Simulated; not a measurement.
## SiC with Mn replacing Si, one structure, two calculations

Cell: a supercell of SiC (space group P6_3mc) built from an entry of the Crystallography Open Database (COD), with the ions relaxed around the defect (PBE).

```yaml
crystal:
  lattice:
    - [6.19000, 0.00000, 0.00000]
    - [-3.09500, 5.36070, 0.00000]
    - [0.00000, 0.00000, 15.17000]
  atoms:
    - { symbol: Mn, position: [0.00034, 0.00022, 0.12561] }
    - { symbol: Si, position: [0.99827, 0.49921, 0.12411] }
    - { symbol: Si, position: [0.50128, 0.00211, 0.12414] }
    - { symbol: Si, position: [0.50129, 0.49929, 0.12413] }
    - { symbol: Si, position: [0.00040, 0.00029, 0.62519] }
    - { symbol: Si, position: [0.00015, 0.50017, 0.62531] }
    - { symbol: Si, position: [0.50051, 0.00052, 0.62531] }
    - { symbol: Si, position: [0.50052, 0.50018, 0.62531] }
    - { symbol: Si, position: [0.16678, 0.33336, 0.29276] }
    - { symbol: Si, position: [0.16679, 0.83349, 0.29277] }
    - { symbol: Si, position: [0.66695, 0.33356, 0.29198] }
    - { symbol: Si, position: [0.66689, 0.83349, 0.29279] }
    - { symbol: Si, position: [0.33363, 0.16692, 0.79180] }
    - { symbol: Si, position: [0.33382, 0.66702, 0.79145] }
    - { symbol: Si, position: [0.83388, 0.16693, 0.79180] }
    - { symbol: Si, position: [0.83388, 0.66715, 0.79180] }
    - { symbol: Si, position: [0.16765, 0.33461, 0.95803] }
    - { symbol: Si, position: [0.16766, 0.83330, 0.95803] }
    - { symbol: Si, position: [0.66714, 0.33368, 0.95778] }
    - { symbol: Si, position: [0.66635, 0.83331, 0.95803] }
    - { symbol: Si, position: [0.33399, 0.16706, 0.45871] }
    - { symbol: Si, position: [0.33356, 0.66683, 0.45952] }
    - { symbol: Si, position: [0.83340, 0.16702, 0.45872] }
    - { symbol: Si, position: [0.83341, 0.66653, 0.45873] }
    - { symbol: C, position: [0.00078, 0.00056, 0.99606] }
    - { symbol: C, position: [0.00040, 0.50034, 0.99922] }
    - { symbol: C, position: [0.50056, 0.00040, 0.99925] }
    - { symbol: C, position: [0.50059, 0.50041, 0.99925] }
    - { symbol: C, position: [0.00032, 0.00024, 0.49978] }
    - { symbol: C, position: [0.99997, 0.50006, 0.50017] }
    - { symbol: C, position: [0.50043, 0.00051, 0.50017] }
    - { symbol: C, position: [0.50044, 0.50006, 0.50018] }
    - { symbol: C, position: [0.17143, 0.34257, 0.16818] }
    - { symbol: C, position: [0.17139, 0.82897, 0.16821] }
    - { symbol: C, position: [0.66691, 0.33352, 0.16685] }
    - { symbol: C, position: [0.65809, 0.82907, 0.16831] }
    - { symbol: C, position: [0.33367, 0.16694, 0.66692] }
    - { symbol: C, position: [0.33376, 0.66698, 0.66664] }
    - { symbol: C, position: [0.83380, 0.16695, 0.66691] }
    - { symbol: C, position: [0.83380, 0.66705, 0.66691] }
    - { symbol: C, position: [0.16747, 0.33432, 0.83288] }
    - { symbol: C, position: [0.16746, 0.83338, 0.83288] }
    - { symbol: C, position: [0.66711, 0.33365, 0.83305] }
    - { symbol: C, position: [0.66661, 0.83341, 0.83289] }
    - { symbol: C, position: [0.33401, 0.16706, 0.33364] }
    - { symbol: C, position: [0.33351, 0.66680, 0.33508] }
    - { symbol: C, position: [0.83330, 0.16704, 0.33366] }
    - { symbol: C, position: [0.83332, 0.66640, 0.33367] }
```

Sites (sets of like atoms) are named by element and the number of their first atom in this list.

First run. Level of theory: DFT, PBE, plane waves and PAW, scalar-relativistic, collinear spin, 420 eV cutoff, Γ-centred 4×4×2 k-points, Fermi–Dirac smearing 0.01 eV. Start moments as typed (μB): 3 on each Mn, none on the rest.

```
site  atom  V_zz (10²¹ V/m²)     η  m (μB)
  Mn     1             -0.86  0.07    2.34
 Si2     2              1.07  0.27    0.01
 Si3     3              1.08  0.28    0.01
 Si9     9              0.58  0.04    0.01
Si10    10              0.57  0.06    0.01
Si12    12              0.55  0.08    0.01
Si17    17              0.48  0.18    0.01
Si18    18              0.48  0.16    0.01
Si20    20              0.49  0.11    0.01
Si22    22             0.052  0.28    0.00
 C25    25              0.13  0.08   -0.02
 C33    33              0.37  0.62   -0.05
 C36    36              0.37  0.69   -0.05
 C46    46             -0.18  0.02    0.01
```

Second run. The same atoms and settings, except that a Hubbard term is added (U = 3.9 eV on Mn d).

Task: Given the first result, estimate the second.

Result: 

```tsv
site	atom	V_zz	η	change of V_zz	m (μB)
Mn	1	-0.52	0.12	+0.34	3.02
Si2	2	0.91	0.44	-0.16	0.01
Si3	3	0.91	0.45	-0.17	0.01
Si9	9	0.44	0.14	-0.14	0.00
Si10	10	0.43	0.15	-0.14	0.00
Si12	12	0.41	0.19	-0.14	0.00
Si17	17	0.46	0.41	-0.02	0.00
Si18	18	0.46	0.38	-0.02	0.00
Si20	20	0.46	0.32	-0.03	0.00
Si22	22	-0.032	0.46	-0.08	0.00
C25	25	0.25	0.04	+0.12	-0.11
C33	33	0.56	0.49	+0.19	-0.15
C36	36	0.55	0.54	+0.18	-0.15
C46	46	-0.30	0.01	-0.12	-0.01
```

The largest change of V_zz is on Mn, from -0.86 to -0.52. Where |V_zz| stays above 0.1, η moves most on Si17, from 0.18 to 0.41. V_zz changes sign on Si22 (same axis). The table leaves out 23 of the 37 sites, with |V_zz| up to 0.28; their tensors move by 0.03 at most along any direction. The statements above cover all sites. The absolute magnetisation of the cell goes from 3.5 to 4.6 μB.

The defect repeats with the cell of 48 atoms, so it feels its images: sites between two images don't show the values beside a lone defect, and zeros or small values of η there can come from the images' arrangement. C and Si carry a gradient in the pure host already, so the values there aren't the defect's effect alone.
For the first run: The centre was started off its lattice site, so that it could distort. With a gap of 0.2 eV on this mesh, small gradients can still move by 0.1 × 10²¹ V/m² or more as the k-mesh gets denser.
For the second run: The defect cell has no gap above 0.1 eV on its mesh, so the values can hang on the smearing and the k-mesh.

Of two timed runs behind this (inputs of 48 atoms), the shorter took 1.9 min of wall time and the longer 4.1 min, on 4 threads of Intel Xeon 6975P-C (Granite Rapids). Launch command: `dft run input.yaml --threads 4 --pin off --max-ram 10240MiB --backend cpu --events-out ev --progress --plain --runs-dir out`. The machines were shared, so the times are rough. The program was a development build.
